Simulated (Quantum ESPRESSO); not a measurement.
## BiO in Quantum ESPRESSO: the effect of target pressure

Crystal: BiO.

```xyz
2
Lattice="1.9999 1.1546 3.1223 -1.9999 1.1546 3.1223 0.0000 -2.3093 3.1223" Properties=species:S:1:pos:R:3 pbc="T T T"
Bi    0.0000    0.0000    0.0681
O     0.0000    0.0000    2.5078
```

The cell comes from a database or a generator and needn't be the stable form of this composition.

Alike in all runs:

- Program: Quantum ESPRESSO 7.5
- Task: relaxation of cell and atoms
- Functional: PBEsol
- Potentials or basis: PseudoDojo 0.4.1 SR PBEsol standard
- Cutoff: 1320 eV
- Density cutoff: 5279 eV
- k mesh: 8 × 8 × 8
- Occupations: fermi-dirac, width 0.05 eV
- Spin: no spin polarisation

Each run relaxes the cell or the atoms first.

```csv
target pressure,relaxed volume (Å³/atom)
0 GPa,20.95
2 GPa,19.96
5 GPa,?
```

What does the run with target pressure 5 GPa give?

Relaxed volume 18.88 Å³/atom.

Caveats: an odd number of electrons without spin polarisation forces a metal; a magnetic or distorted state may lie lower.

Cost: 3 timed runs behind this (PBEsol cell relaxation; inputs of 2 atoms) needed 3.7 to 14 min of wall time each, on 2 MPI ranks of Arm Neoverse V2. Launch command: `OMP_NUM_THREADS=1 mpirun -n 2 pw.x -nk 2 -in pw.in > pw.out`. The hosts were shared with other jobs.
